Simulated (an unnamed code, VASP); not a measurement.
# Cr2CdS4: VASP beside the unnamed code, part 3 of 4

Aim: how closely do two programs agree when they are given the same cell, functional and k mesh? The cell is taken from a series of VASP runs on this material, whose earlier steps may have relaxed, scaled or displaced it; both programs get it as it stands. Valence electrons are named where the data sets of a main pair hold unlike numbers.

VASP 6.6.1 and the unnamed code.

So far. Step 2 (unnamed code: single point, PBEsol): The run ends at a pressure of -2.21 GPa, with forces up to 0.54 eV/Å.

## (6) VASP: single point, LDA

Level of this step: LDA, spin-polarised from a ferromagnetic start; plane waves and PAW (Cd, Cr_pv, S) (VASP).

With cell and atoms fixed, the geometry can't cause a difference; cores, projectors, grids and the points listed under the comparison can.

INCAR

```
SYSTEM = Cr2CdS4
PREC = Accurate
ENCUT = 400
EDIFF = 1E-06
NELM = 150
ISMEAR = 0
SIGMA = 0.03
LREAL = .FALSE.
ALGO = Normal
GGA = CA
NBANDS = 81
ISPIN = 2
MAGMOM = 0 0 3 3 3 3 0 0 0 0 0 0 0 0
LMAXMIX = 4
LORBIT = 11
LWAVE = .FALSE.
LCHARG = .FALSE.
KPAR = 8
```

POSCAR

```
Cr2CdS4
1.0
    0.0000000000      5.1087000000      5.1087000000
    5.1087000000      0.0000000000      5.1087000000
    5.1087000000      5.1087000000      0.0000000000
Cd Cr S
2 4 8
Direct
    0.7500000000      0.7500000000      0.7500000000
    0.5000000000      0.5000000000      0.5000000000
    0.1250000000      0.6250000000      0.1250000000
    0.1250000000      0.1250000000      0.6250000000
    0.6250000000      0.1250000000      0.1250000000
    0.1250000000      0.1250000000      0.1250000000
    0.3607000000      0.3607000000      0.9179000000
    0.8893000000      0.3321000000      0.8893000000
    0.3607000000      0.3607000000      0.3607000000
    0.3321000000      0.8893000000      0.8893000000
    0.3607000000      0.9179000000      0.3607000000
    0.8893000000      0.8893000000      0.3321000000
    0.9179000000      0.3607000000      0.3607000000
    0.8893000000      0.8893000000      0.8893000000
```

KPOINTS

```
Automatic mesh
0
Gamma
4 4 4
0 0 0
```

The projector-augmented-wave data sets are Cd, Cr_pv and S (LDA family, release 64).

Run with:

```bash
mpirun -np 8 vasp_std
```

Numbers of over 12 decimals in the logs are rounded to 6 here.

The log of the run:

```text
[banner, memory and clock lines left out]
running    8 mpi-ranks, on    1 nodes
[...]
[... a notice as in an earlier step ...]

 LDA part: xc-table for (Slater(with rela. corr.)+CA(PZ))
 , standard interpolation
 POSCAR, INCAR and KPOINTS ok, starting setup
[...]
entering main loop
       N       E                     dE             d eps       ncg     rms          rms(c)
DAV:   1     0.107028060909E+04    0.10703E+04   -0.53079E+04  2896   0.120E+03
DAV:   2     0.610992846875E+01   -0.10642E+04   -0.10073E+04  2736   0.364E+02
DAV:   3    -0.970195846526E+02   -0.10313E+03   -0.10057E+03  3192   0.115E+02
DAV:   4    -0.100227656875E+03   -0.32081E+01   -0.31934E+01  3048   0.195E+01
[...]
DAV:  14    -0.911809733935E+02    0.94410E-05   -0.46578E-05  3036   0.240E-02    0.398E-02
DAV:  15    -0.911809665572E+02    0.68363E-05   -0.19572E-05  3455   0.209E-02    0.116E-02
DAV:  16    -0.911809668023E+02   -0.24515E-06   -0.28941E-06  2315   0.604E-03
   1 F= -.91180967E+02 E0= -.91180754E+02  d E =-.426045E-03  mag=    11.9884
```

From OUTCAR (step 6):

```text
  Total       -9.3100616     -9.3100616     -9.3100616      0.0000000      0.0000000     -0.0000000
  in kB      -55.9373567    -55.9373567    -55.9373567      0.0000000      0.0000000     -0.0000000
  external PRESSURE =     -55.9373567 kB  Pullay stress =       0.0000000 kB

 POSITION                                       TOTAL-FORCE (eV/Angst)
 -----------------------------------------------------------------------------------
      7.66305      7.66305      7.66305        -0.000000     -0.000000     -0.000000
      5.10870      5.10870      5.10870        -0.000000     -0.000000     -0.000000
      3.83152      1.27717      3.83152        -0.000000     -0.000000     -0.000000
      3.83152      3.83152      1.27717        -0.000000     -0.000000     -0.000000
      1.27717      3.83152      3.83152        -0.000000     -0.000000     -0.000000
      1.27717      1.27717      1.27717        -0.000000     -0.000000     -0.000000
      6.53198      6.53198      3.68542         0.389147      0.389147     -0.389147
      6.23977      9.08633      6.23977        -0.389147      0.389147     -0.389147
      3.68542      3.68542      3.68542        -0.389147     -0.389147     -0.389147
      9.08633      6.23977      6.23977         0.389147     -0.389147     -0.389147
      6.53198      3.68542      6.53198         0.389147     -0.389147      0.389147
      6.23977      6.23977      9.08633        -0.389147     -0.389147      0.389147
      3.68542      6.53198      6.53198        -0.389147      0.389147      0.389147
      9.08633      9.08633      9.08633         0.389147      0.389147      0.389147
 -----------------------------------------------------------------------------------
    total drift:                                0.000000      0.000000      0.000000

  FREE ENERGIE OF THE ION-ELECTRON SYSTEM (eV)
  ---------------------------------------------------
  free  energy   TOTEN  =       -91.1809668023 eV

  energy  without entropy=      -91.1805407576  energy(sigma->0) =      -91.18075378

 magnetization (x)
# of ion       s       p       d       tot
------------------------------------------
    1        0.014   0.016  -0.001   0.029
    2        0.014   0.016  -0.001   0.029
    3        0.038   0.033   2.788   2.858
    4        0.038   0.033   2.788   2.858
    5        0.038   0.033   2.788   2.858
    6        0.038   0.033   2.788   2.858
    7       -0.004  -0.050   0.000  -0.054
    8       -0.004  -0.050   0.000  -0.054
    9       -0.004  -0.050   0.000  -0.054
   10       -0.004  -0.050   0.000  -0.054
   11       -0.004  -0.050   0.000  -0.054
   12       -0.004  -0.050   0.000  -0.054
   13       -0.004  -0.050   0.000  -0.054
   14       -0.004  -0.050   0.000  -0.054
--------------------------------------------------
tot          0.150  -0.239  11.150  11.061

[... 2 parts as in an earlier step ...]

[... 1 further part left out ...]
[key lines of the parts left out:]
E-fermi :   4.6246
```

The gap is under twice the smearing width, so the edge states are partly filled and the run can't tell a small gap from a semimetal.

## (7) the unnamed code: single point, LDA

The same cell, functional (in two slightly different forms), mesh and smearing now go to the unnamed code, which takes its cutoff from its data sets.

The cell is taken from a series of VASP runs on this material, whose earlier steps may have relaxed, scaled or displaced it; both programs get it as it stands.

input.yaml

```yaml
crystal:
  lattice:
    - [0.0, 5.1087, 5.1087]
    - [5.1087, 0.0, 5.1087]
    - [5.1087, 5.1087, 0.0]
  atoms:
    - { symbol: Cd, position: [0.75, 0.75, 0.75] }
    - { symbol: Cd, position: [0.5, 0.5, 0.5] }
    - { symbol: Cr, position: [0.125, 0.625, 0.125], spin: 3.0 }
    - { symbol: Cr, position: [0.125, 0.125, 0.625], spin: 3.0 }
    - { symbol: Cr, position: [0.625, 0.125, 0.125], spin: 3.0 }
    - { symbol: Cr, position: [0.125, 0.125, 0.125], spin: 3.0 }
    - { symbol: S, position: [0.3607, 0.3607, 0.9179] }
    - { symbol: S, position: [0.8893, 0.3321, 0.8893] }
    - { symbol: S, position: [0.3607, 0.3607, 0.3607] }
    - { symbol: S, position: [0.3321, 0.8893, 0.8893] }
    - { symbol: S, position: [0.3607, 0.9179, 0.3607] }
    - { symbol: S, position: [0.8893, 0.8893, 0.3321] }
    - { symbol: S, position: [0.9179, 0.3607, 0.3607] }
    - { symbol: S, position: [0.8893, 0.8893, 0.8893] }
hamiltonian:
  xc: lda
  pseudopotentials: { kind: paw }
magnetization:
  spin_polarized: true
kpoints:
  mp_grid: { grid: [4, 4, 4] }
scf:
  occupations: { method: gaussian, width: 0.03 }
  n_extra_bands: 15
output:
  forces: true
  stress: true
  eigenvalues: true
```

Run with:

```bash
dft run input.yaml --threads 4 --pin off --max-ram 9216MiB --backend cpu --events-out ev --progress --plain --runs-dir out
```

The log of the run:

```text
[...]
Crystal: 14 atoms, lattice volume = 266.662 Å³
Basis set: ecut = 420 eV, 5161 PW (Γ)
Bands: 87, of which v1, the nominal top of the filled ones, is band 72 counted from 1 (71 counted from 0)
Symmetry: 48 space group operations
[...]
k-points: 8 of 64
[...]
k-point 1 ↑: bands = [... 68 lower, 7.5352, 7.8705, 7.9205, 7.9205, 7.9517, 7.9595, 7.9595, 8.1974, ... 11 higher]
  k-point 2 ↑: bands = [... 68 lower, 7.6654, 7.8692, 7.8945, 7.8945, 7.9455, 8.1665, 8.1665, 8.2129, ... 11 higher]
  k-point 7 ↓: bands = [... 68 lower, 10.0064, 10.0064, 10.2961, 10.2961, 10.4225, 10.4225, 10.6542, 10.6542, ... 11 higher]
[key lines of the parts left out:]
SCF converged after 11 iterations
Magnetization: 11.9990 μB (77.9995 up, 66.0005 down)
Free energy (F): -36492.812844 eV
Fermi energy:    8.635623 eV
P = ⅓ Tr σ = -5.2599 GPa (-52.599 kbar)
```

Elapsed: 11 s, on 4 threads of Arm Neoverse V1, shared host; peak memory 1 GiB.

The run ends at a pressure of -5.26 GPa, with forces up to 0.61 eV/Å.

## (8) Differences

What differs besides the data sets and the points named for the pairs above, as far as they apply: the two LDA forms differ slightly; the data sets hold 144 valence electrons in the unnamed code (on its default PAW (the set named soft_2) files) and 120 in VASP; VASP's log shows a relativistic correction to its local exchange, the unnamed code's none. Total energies have different zeros and are not compared.

Compared:

```
              quantity  unnamed  VASP  difference
        pressure (GPa)   -5.26  -5.59       +0.33
gap on the k mesh (eV)   0.098  0.049      +0.050
     total moment (μB)   12.00  11.99       +0.01
    moment on Cr4 (μB)    2.69   2.86       -0.17
    moment on Cr3 (μB)    2.69   2.86       -0.17
    moment on Cr6 (μB)    2.69   2.86       -0.17
    moment on Cr5 (μB)    2.69   2.86       -0.17
     moment on S7 (μB)   -0.04  -0.05       +0.01
     moment on S8 (μB)   -0.04  -0.05       +0.01
    moment on S10 (μB)   -0.04  -0.05       +0.01
     moment on S9 (μB)   -0.04  -0.05       +0.01
```

Forces on 7 of the 14 atoms, those with the largest forces and the largest differences (eV/Å; atoms numbered as in POSCAR):

```
atom        unnamed x, y, z           VASP x, y, z
  S7   0.354, 0.354, -0.354   0.389, 0.389, -0.389
  S8  -0.354, 0.354, -0.354  -0.389, 0.389, -0.389
 S10  0.354, -0.354, -0.354  0.389, -0.389, -0.389
 S11   0.354, -0.354, 0.354   0.389, -0.389, 0.389
 S12  -0.354, -0.354, 0.354  -0.389, -0.389, 0.389
 S13   -0.354, 0.354, 0.354   -0.389, 0.389, 0.389
 S14    0.354, 0.354, 0.354    0.389, 0.389, 0.389
```

The forces differ by 26 meV/Å r.m.s., which is 8.9 % of the r.m.s. force of 0.294 eV/Å (both taken over all components). A gap on the mesh is an upper bound, since the band edges may lie between its points.

## (9) What the set-up changes

Further runs change the set-up of one program: the unnamed code's method, potentials or start, or VASP's data sets, cutoff or form of LDA. The table gives the unnamed code less VASP for each quantity, since a change that brings one quantity closer may part another.

```
                                        run  r.m.s. force difference (meV/Å)  pressure (GPa)  gap on the k mesh (eV)  total moment (μB)
                                   as above                               26            0.33                   0.050              0.011
                       cores kept as stored                               28            0.42                   0.046              0.010
  unnamed's larger PAW set (cutoff 1070 eV)                               26            0.35                   0.052              0.011
norm-conserving potentials (cutoff 1388 eV)                               34            0.55                    0.14              0.012
```

Wall times of the further runs, in the table's order: the unnamed code 13 s, the unnamed code 46 s and the unnamed code 62 s, on 4 threads of Arm Neoverse V1, shared host.

## (10) VASP: single point, r2SCAN

A single point takes one fixed geometry, so differences don't come from the geometry; what else differs is listed under the comparison.

INCAR: that of step 6 with these lines changed.

```diff
@@ -9,3 +9,4 @@
 ALGO = Normal
-GGA = CA
+METAGGA = R2SCAN
+LASPH = .TRUE.
 NBANDS = 81
```

POSCAR is that of step 6.

KPOINTS is that of step 6.

The projector-augmented-wave data sets are Cd, Cr_pv and S (PBE family, release 64).

Run with:

```bash
mpirun -np 8 vasp_std
```

The log of the run:

```text
[banner, memory and clock lines left out]
running    8 mpi-ranks, on    1 nodes
[...]
[... a notice as in an earlier step ...]

 [... a notice as in an earlier step ...]

 LDA part: xc-table for (None), standard interpolation
 POSCAR, INCAR and KPOINTS ok, starting setup
[...]
entering main loop
       N       E                     dE             d eps       ncg     rms          rms(c)
DAV:   1     0.996040407376E+03    0.99604E+03   -0.54351E+04  2904   0.123E+03
DAV:   2    -0.102890763731E+03   -0.10989E+04   -0.10399E+04  2752   0.373E+02
DAV:   3    -0.208588208502E+03   -0.10570E+03   -0.10343E+03  3184   0.118E+02
DAV:   4    -0.211835832549E+03   -0.32476E+01   -0.32341E+01  3032   0.200E+01
[...]
DAV:  19    -0.178523233414E+03   -0.42615E-05   -0.14994E-07  1514   0.152E-03    0.183E-03
DAV:  20    -0.178523231367E+03    0.20472E-05   -0.30231E-08  1514   0.730E-04    0.886E-04
DAV:  21    -0.178523230741E+03    0.62630E-06   -0.10570E-08  1506   0.387E-04
   1 F= -.17852323E+03 E0= -.17852323E+03  d E =-.128437E-11  mag=    12.0000
```

From OUTCAR (step 10):

```text
  Total        2.2996381      2.2996381      2.2996381      0.0000000      0.0000000     -0.0000000
  in kB       13.8168451     13.8168451     13.8168451      0.0000000      0.0000000     -0.0000000
  external PRESSURE =      13.8168451 kB  Pullay stress =       0.0000000 kB

 POSITION                                       TOTAL-FORCE (eV/Angst)
 -----------------------------------------------------------------------------------
      7.66305      7.66305      7.66305         0.000000      0.000000      0.000000
      5.10870      5.10870      5.10870         0.000000      0.000000      0.000000
      3.83152      1.27717      3.83152         0.000000      0.000000      0.000000
      3.83152      3.83152      1.27717         0.000000      0.000000      0.000000
      1.27717      3.83152      3.83152         0.000000      0.000000      0.000000
      1.27717      1.27717      1.27717         0.000000      0.000000      0.000000
      6.53198      6.53198      3.68542         0.152383      0.152383     -0.152383
      6.23977      9.08633      6.23977        -0.152383      0.152383     -0.152383
      3.68542      3.68542      3.68542        -0.152383     -0.152383     -0.152383
      9.08633      6.23977      6.23977         0.152383     -0.152383     -0.152383
      6.53198      3.68542      6.53198         0.152383     -0.152383      0.152383
      6.23977      6.23977      9.08633        -0.152383     -0.152383      0.152383
      3.68542      6.53198      6.53198        -0.152383      0.152383      0.152383
      9.08633      9.08633      9.08633         0.152383      0.152383      0.152383
 -----------------------------------------------------------------------------------
    total drift:                                0.000000      0.000000      0.000000

  FREE ENERGIE OF THE ION-ELECTRON SYSTEM (eV)
  ---------------------------------------------------
  free  energy   TOTEN  =      -178.5232307410 eV

  energy  without entropy=     -178.5232307410  energy(sigma->0) =     -178.52323074

 magnetization (x)
# of ion       s       p       d       tot
------------------------------------------
    1        0.013   0.015  -0.005   0.023
    2        0.013   0.015  -0.005   0.023
    3        0.068   0.044   2.907   3.019
    4        0.068   0.044   2.907   3.019
    5        0.068   0.044   2.907   3.019
    6        0.068   0.044   2.907   3.019
    7       -0.006  -0.081   0.000  -0.087
    8       -0.006  -0.081   0.000  -0.087
    9       -0.006  -0.081   0.000  -0.087
   10       -0.006  -0.081   0.000  -0.087
   11       -0.006  -0.081   0.000  -0.087
   12       -0.006  -0.081   0.000  -0.087
   13       -0.006  -0.081   0.000  -0.087
   14       -0.006  -0.081   0.000  -0.087
--------------------------------------------------
tot          0.248  -0.442  11.620  11.426

[... 2 parts as in an earlier step ...]

[... 1 further part left out ...]
[key lines of the parts left out:]
E-fermi :   4.3357
```

The run ends at a pressure of 1.38 GPa, with forces up to 0.26 eV/Å.

(Continued in part 4 of 4.)

[Lines on the potential files, build, host, timing and source positions are cut from VASP's logs without a mark.]

[Logs are printed without paths, hosts, clocks, repeated set-up lines and the standing remarks that a program may print on its own settings, such as how far it seeks lower states.]

[Hosts, paths, dates, database ids (printed as entryN), source tags and the programs' standing remarks are cut or masked in the printed files.]

[VASP runs that did not converge can be left out without a line of their own.]
